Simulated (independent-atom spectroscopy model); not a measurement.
Simulated ion backscattering from a thin film (Rutherford cross sections with L'Ecuyer screening, mean atomic weights, no energy loss or resonances); ideal resolution, and atoms about as light as the ion give no peak. Conditions: 2 MeV ⁷Li ions, scattering angle 150°.

Task: Every element of the compound shows at least one peak. Which elements are present, and in what ratio?

```csv
energy (keV),relative intensity
1016,20.0
1434,100.0
```

In this model the signal per atom, relative to the largest, is 0.300 for the peak at 1016, 1.00 for the peak at 1434.

Result: K₂Se₃. Assignments: 1016 K, 1434 Se. Intensity over signal per atom gives K 20.0/0.300 ≈ 67, Se 100.0/1.00 ≈ 100, in the ratio 2 : 3.
